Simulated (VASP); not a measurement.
Runs of VASP 6.6.1 on MgZnO2. Symmetry: R-3m, No. 166, trigonal system. Conventional cell: a = 3.042 Å, b = 3.042 Å, c = 14.805 Å, α = 90.00°, β = 90.00°, γ = 120.00°. Around Mg (site symmetry -3m) lie 6 O at 2.12 Å. Zn (site symmetry -3m) has 6 O at 2.17 Å as nearest neighbours. O (site symmetry 3m) is surrounded by 3 Mg at 2.12 Å and 3 Zn at 2.17 Å. The cell comes from a database or a generator and needn't be the stable form of this composition.

```tsv
task	level	potentials or basis	cell	k mesh	cutoff (eV)	smearing	gap on the mesh (eV)	pressure (GPa)	largest force (eV/Å)
single point	PBE	VASP PAW PBE potentials, release 64 (Mg, Zn, O)	R-3m, 9.89 Å³/atom	8 × 8 × 8	520	fermi-dirac 0.02 eV	2.40	0.1	(a)
relaxation of cell and atoms	PBE	VASP PAW PBE potentials, release 64 (Mg, Zn, O)	relaxed	8 × 8 × 8	600	fermi-dirac 0.02 eV	2.41	0.0	-
dielectric tensor	r2SCAN	VASP PAW PBE potentials, release 64 (Mg, Zn, O)	R-3m, 9.5 Å³/atom	8 × 8 × 8	520	gaussian 0.01 eV	3.36	-	-
single point	LDA	VASP PAW LDA potentials, release 64 (Mg, Zn, O)	R-3m, 9.5 Å³/atom	10 × 10 × 10	520	gaussian 0.01 eV	2.62	(c)	(b)
```

Alike in all rows: no spin polarisation.

Fill in the values left out.

(a) 0.07; (b) 0.02; (c) -6.9.

Caveats: the PAW data sets were made with another functional, which shifts forces and pressure a little (some runs).

A k mesh can miss the band edges.

Run times: 4 timed runs behind this (inputs of 4 atoms) took 53 s to 78 min of wall time each, on one MPI rank of Intel Xeon 6975P-C (Granite Rapids). Among them: PBE single point, 53 s; LDA single point, 89 s; PBE cell relaxation, 1.9 min. Launch command: `mpirun -np 1 vasp_std > vasp.out`. The times give a sense of scale, and aren't a controlled comparison. The hosts were shared, so the times are rough.
